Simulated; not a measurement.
# Germanium, diamond under r²SCAN: testing the k-point mesh

A convergence test of the k-point mesh. The geometry was relaxed under r²SCAN beforehand and stays fixed; 7 values are run, from 2×2×2 to 14×14×14. Wanted are the values from which on the energy stays within 10 and 1 meV/atom, and the pressure within 0.5 GPa, of the last run. Within the series other settings stay, but some runs also write fields, which adds to their time. Spin polarisation is left out.

Program: an electronic-structure code. Level of theory: DFT r²SCAN, plane waves with PAW, scalar-relativistic. These are calculated values, not measurements.

1 further run of the same task is left out (set aside as unsound or not needed).

## 1. Starting point

It takes space group Fd-3m (No. 227, cubic). The conventional cell has a = 5.672 Å, b = 5.672 Å, c = 5.672 Å, α = 90.00°, β = 90.00°, γ = 90.00°. Ge (site symmetry -43m) is surrounded by 4 Ge at 2.46 Å.

Coordinates:

```cif
data_structure
_symmetry_space_group_name_H-M 'P 1'
_symmetry_Int_Tables_number 1
_cell_length_a 4.0107
_cell_length_b 4.0107
_cell_length_c 4.0107
_cell_angle_alpha 60.000
_cell_angle_beta 60.000
_cell_angle_gamma 60.000
_cell_volume 45.62
loop_
_atom_site_label
_atom_site_type_symbol
_atom_site_fract_x
_atom_site_fract_y
_atom_site_fract_z
_atom_site_occupancy
Ge1 Ge 0.50000 0.50000 0.50000 1
Ge2 Ge 0.75000 0.75000 0.75000 1
```

## 2. With a k-mesh of 2×2×2

The run at 2×2×2.

The input, input.yaml:

```yaml
crystal:
  lattice:
    - [0.0, 2.8360149687, 2.8360149687]
    - [2.8360149687, 0.0, 2.8360149687]
    - [2.8360149687, 2.8360149687, 0.0]
  atoms:
    - { symbol: Ge, position: [0.5, 0.5, 0.5] }
    - { symbol: Ge, position: [0.75, 0.75, 0.75] }
hamiltonian:
  xc: r2scan
  pseudopotentials:
    kind: paw
    paw:
      Ge: "pseudopotentials/Ge.paw"
basis:
  ecutwfc: 500
  fft_grid_basis: typed
kpoints:
  mp_grid: { grid: [2, 2, 2], shift: [0, 0, 0] }
magnetization:
  spin_polarized: false
scf:
  occupations: { method: fermi_dirac, width: 0.05 }
  lower_state_search: "off"
output:
  stress: true
```

Command:

```bash
dft run input.yaml --threads 2 --pin off --max-ram 5120MiB --backend cpu --events-out ev --progress --plain --runs-dir out
```

## 3. With a k-mesh of 3×3×3

The run at 3×3×3.

input.yaml, as its differences from that of step 2:

```diff
@@ -18,3 +18,3 @@
 kpoints:
-  mp_grid: { grid: [2, 2, 2], shift: [0, 0, 0] }
+  mp_grid: { grid: [3, 3, 3], shift: [0, 0, 0] }
 magnetization:
@@ -26 +26,5 @@
   stress: true
+  write_density: true
+  write_potential: true
+  elf: true
+  volumetric_format: npy
```

## 4. With a k-mesh of 4×4×4

The run at 4×4×4.

input.yaml, as its differences from that of step 3:

```diff
@@ -18,3 +18,3 @@
 kpoints:
-  mp_grid: { grid: [3, 3, 3], shift: [0, 0, 0] }
+  mp_grid: { grid: [4, 4, 4], shift: [0, 0, 0] }
 magnetization:
@@ -26,5 +26 @@
   stress: true
-  write_density: true
-  write_potential: true
-  elf: true
-  volumetric_format: npy
```

## 5. With a k-mesh of 5×5×5

The run at 5×5×5.

input.yaml, as its differences from that of step 4:

```diff
@@ -18,3 +18,3 @@
 kpoints:
-  mp_grid: { grid: [4, 4, 4], shift: [0, 0, 0] }
+  mp_grid: { grid: [5, 5, 5], shift: [0, 0, 0] }
 magnetization:
@@ -26 +26,5 @@
   stress: true
+  write_density: true
+  write_potential: true
+  elf: true
+  volumetric_format: npy
```

## 6. With a k-mesh of 6×6×6

The run at 6×6×6.

input.yaml, as its differences from that of step 5:

```diff
@@ -18,3 +18,3 @@
 kpoints:
-  mp_grid: { grid: [5, 5, 5], shift: [0, 0, 0] }
+  mp_grid: { grid: [6, 6, 6], shift: [0, 0, 0] }
 magnetization:
@@ -26,5 +26 @@
   stress: true
-  write_density: true
-  write_potential: true
-  elf: true
-  volumetric_format: npy
```

## 7. With a k-mesh of 8×8×8

The run at 8×8×8.

input.yaml, as its differences from that of step 6:

```diff
@@ -18,3 +18,3 @@
 kpoints:
-  mp_grid: { grid: [6, 6, 6], shift: [0, 0, 0] }
+  mp_grid: { grid: [8, 8, 8], shift: [0, 0, 0] }
 magnetization:
```

## 8. With a k-mesh of 14×14×14

The run at 14×14×14.

input.yaml, as its differences from that of step 7:

```diff
@@ -18,3 +18,3 @@
 kpoints:
-  mp_grid: { grid: [8, 8, 8], shift: [0, 0, 0] }
+  mp_grid: { grid: [14, 14, 14], shift: [0, 0, 0] }
 magnetization:
```

(Steps that only read results are left out.)

Before running it: what results should come out? Wanted: pressure at 14×14×14.

As calculated:

```
                                     quantity                        value
E(σ → 0) stays within 10 meV/atom of 14×14×14                from 8×8×8 on
             E(σ → 0) stays within 1 meV/atom  not reached before 14×14×14
                pressure stays within 0.5 GPa                from 4×4×4 on
                         pressure at 14×14×14                     0.13 GPa
              CPU time, dearest over cheapest                          4.4
```

**Reading.** At 2×2×2 the energy differs by +1462 meV/atom and the pressure by +5.5 GPa. The energy has not settled to 1 meV/atom before the last mesh. The last mesh is only the yardstick of this series and isn't shown to be converged.

**Sources of the measured values.**

The values are for bulk germanium in the cubic diamond structure (Fd-3m); all but the Raman line are taken from reference works and serve as general guides rather than fine tests. The room-temperature lattice constant is 0.5658 nm [5] and the density at 298 K is 5.3234 g/cm³ [6]; the two agree to within 0.1%. At room temperature the linear thermal expansion coefficient is 5.8 × 10⁻⁶ /K and the specific heat is 0.31 J/(g K) [7]. The room-temperature elastic constants are C11 = 1.289, C12 = 0.483 and C44 = 0.671, in units of 10¹² dyn/cm² [3]. Coherent inelastic neutron scattering at room temperature puts the zone-centre optical phonon at 9.02 ± 0.02 THz [1]. Micro-Raman scattering with 488 nm excitation gives 301 cm⁻¹ for the same mode in a bulk reference sample [8], which agrees within the neutron uncertainty. At X the neutron frequencies are 2.38 ± 0.02 THz (TA), 7.14 ± 0.02 THz (the degenerate LA/LO mode) and 8.17 ± 0.03 THz (TO) [1]. At L they are 1.87 ± 0.02 THz (TA), 6.63 ± 0.04 THz (LA), 7.27 ± 0.02 THz (the optical mode of L1 symmetry) and 8.55 ± 0.03 THz (TO) [1].

The fundamental gap is indirect, from Γ8 to L6, and magnetotransmission at 1.5 K gives 0.744 ± 0.001 eV [4]. The 1S indirect exciton, measured at 2.1 and 5.1 K, lies at 0.74046 ± 0.00003 eV [4], lower by the exciton binding energy of roughly 4 meV, so it is not itself the band gap. The direct gap at Γ, from magnetoabsorption, is 0.898 ± 0.001 eV at 1.5 K and 0.805 ± 0.001 eV at 293 K [4], a fall of 0.093 eV on warming. Electroreflectance at 10 K gives a valence-band spin-orbit splitting of 0.297 eV [4]. A static calculation without spin-orbit coupling misses the rise of the valence-band top by a third of this splitting, about 0.1 eV, as well as the zero-point lowering of the gaps, and both omissions make its gaps larger. The pressure coefficients are 5 × 10⁻⁶ eV cm²/kgf for the indirect gap and 12 × 10⁻⁶ eV cm²/kgf for the direct gap [9], or about 0.05 and 0.12 eV/GPa. The static dielectric constant at room temperature is 16.0 [7].

Cyclotron and magnetophonon resonance over 30–100 K give electron masses at the L minimum of 0.0807 ± 0.0008 m0 (transverse) and 1.57 ± 0.03 m0 (longitudinal) [2]. At 30 K the electron mass at Γ is 0.0380 ± 0.0005 m0 from piezomagnetoreflectance, and the split-off hole mass is 0.095 ± 0.007 m0 from piezomagnetoabsorption [2]. Cyclotron resonance at 4 K, with the field along [100], [110] and [111] in turn, gives heavy-hole masses of 0.284 ± 0.001, 0.352 ± 0.004 and 0.376 ± 0.001 m0, and light-hole masses of 0.0438 ± 0.0003, 0.0430 ± 0.0003 and 0.0426 ± 0.0002 m0 [2]. These hole masses describe orbits around the field direction, not the band curvature along it.

Sources

[1] a printed reference work, on heat capacities and phonon frequencies of group IV semiconductors
[2] a printed reference work, on effective masses and transport in group IV semiconductors
[3] a printed reference work, on silicon and semiconductor properties for mechanical sensors
[4] a printed reference work, on band gaps and excitons of Group IV semiconductors
[5] a printed reference work, on introduction to compound semiconductors and their properties
[6] a printed reference work, on unit conversions and silicon and germanium properties
[7] a printed reference work, on semiconductor property tables for germanium, silicon, gallium arsenide
[8] "Defect-free high Sn-content GeSn on insulator grown by rapid melting growth" (2016, doi:10.1038/srep38386)
[9] a printed reference work, on pressure dependence of semiconductor energy gaps

Cost: 8 timed runs behind this (inputs of 2 atoms) took 0.76 to 2.8 s of wall time each (median 1.1 s), on 2 threads of Intel Xeon 6975P-C (Granite Rapids). The hosts were shared, and the program was a development build.
